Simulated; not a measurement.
**YbCu4Au (F-43m): equation of state**

An exercise on one series of results from a longer session: the logs are not shown, and one member is left open.

Program: an electronic-structure code. Level of theory: DFT r²SCAN, scalar-relativistic, plane waves, PAW. These are calculated values, not measurements.

2 further runs of the same task are left out: 1 for a known fault of the program, 1 set aside as unsound or not needed. Runs told in other sessions of the task aren't counted.

### The system as given

It takes space group F-43m (No. 216, cubic). Conventional cell: a = 7.045 Å, b = 7.045 Å, c = 7.045 Å, α = 90.00°, β = 90.00°, γ = 90.00°. Au (site symmetry -43m) is surrounded by 12 Cu at 2.92 Å and 4 Yb at 3.05 Å. Cu (site symmetry 3m) has 6 Cu at 2.48 to 2.50 Å and 3 Au at 2.92 Å and 3 Yb at 2.92 Å in its first shell of neighbours. Yb (site symmetry -43m) is surrounded by 12 Cu at 2.92 Å and 4 Au at 3.05 Å.

As a file:

```
CELL_PARAMETERS angstrom
0.00000 3.52238 3.52238
3.52238 0.00000 3.52238
3.52238 3.52238 0.00000
ATOMIC_POSITIONS crystal
Au 0.25000 0.25000 0.25000
Cu 0.62431 0.12706 0.62431
Cu 0.62431 0.62431 0.12706
Cu 0.62431 0.62431 0.62431
Cu 0.12706 0.62431 0.62431
Yb 0.00000 0.00000 0.00000
```

An earlier run at r²SCAN left this cell at 14.568 Å³/atom and 0.03 GPa (8×8×8 mesh).

Volume factors to run: 0.980, 1.020, 0.960, 1.040, 1.070.

Set-up of the first run:

input.yaml

```yaml
crystal:
  lattice:
    - [0.0, 3.4987420197, 3.4987420197]
    - [3.4987420197, 0.0, 3.4987420197]
    - [3.4987420197, 3.4987420197, 0.0]
  atoms:
    - { symbol: Au, position: [0.25, 0.25, 0.25] }
    - { symbol: Cu, position: [0.6243142923, 0.1270571231, 0.6243142923] }
    - { symbol: Cu, position: [0.6243142923, 0.6243142923, 0.1270571231] }
    - { symbol: Cu, position: [0.6243142923, 0.6243142923, 0.6243142923] }
    - { symbol: Cu, position: [0.1270571231, 0.6243142923, 0.6243142923] }
    - { symbol: Yb, position: [0.0, 0.0, 0.0] }
basis:
  ecutwfc: 500
  ecutrho_ratio: 4
kpoints:
  mp_grid: { grid: [8, 8, 8] }
hamiltonian:
  xc: r2scan
scf:
  occupations: { method: gaussian, width: 0.05 }
output:
  forces: true
  stress: true
  eigenvalues: true
relax:
  f_tol: 0.01
  max_steps: 40
```

Launch:

```sh
$ dft run input.yaml --threads 4 --pin off --max-ram 7168MiB --backend cpu --events-out ev --progress --plain --runs-dir out
```

Among the steps run: At 0.980 of the relaxed volume; Scaling the volume by 1.020; Volume × 0.960; Scaling the volume by 1.040; At 1.070 of the relaxed volume.

One table of the session follows, with a row left open; its other results are not shown here.

It belongs to the step «Energy and pressure against volume». 

```
volume (Å³/atom)  energy (meV/atom)  pressure (GPa)
          13.985               9.56            5.49
          14.276               2.29            2.59
          14.568               0.00            0.03
          14.859                  ?               ?
          15.150               8.08           -4.23
          15.587              23.21           -6.78
```

**Question.** Estimate the row for volume (Å³/atom) = 14.859.

Worked estimate for «energy (meV/atom)». A straight line through the neighbours (14.568, 0.00) and (15.150, 8.08) gives 0.00 + (8.08 − 0.00) × (14.859 − 14.568) / (15.150 − 14.568) = 4.04; a parabola fitted to 4 rows on both sides gives 2.21.

The run gave: energy (meV/atom): 2.12; pressure (GPa): -2.24. In «energy (meV/atom)» the line misses by +1.92 and the parabola by +0.09.

Caveats from the session: Warnings in the runs' records: stress scf threshold loose.

Wall times with 6 atoms in the input, where recorded: r2SCAN relaxation (5 runs), 10 to 14 s each; r2SCAN single point, 28 s. They ran on 4 threads of AMD EPYC 9R45 (Zen 5). The times give a sense of scale, and aren't a controlled comparison. The hosts were shared, so the times are rough. The program was a development build.
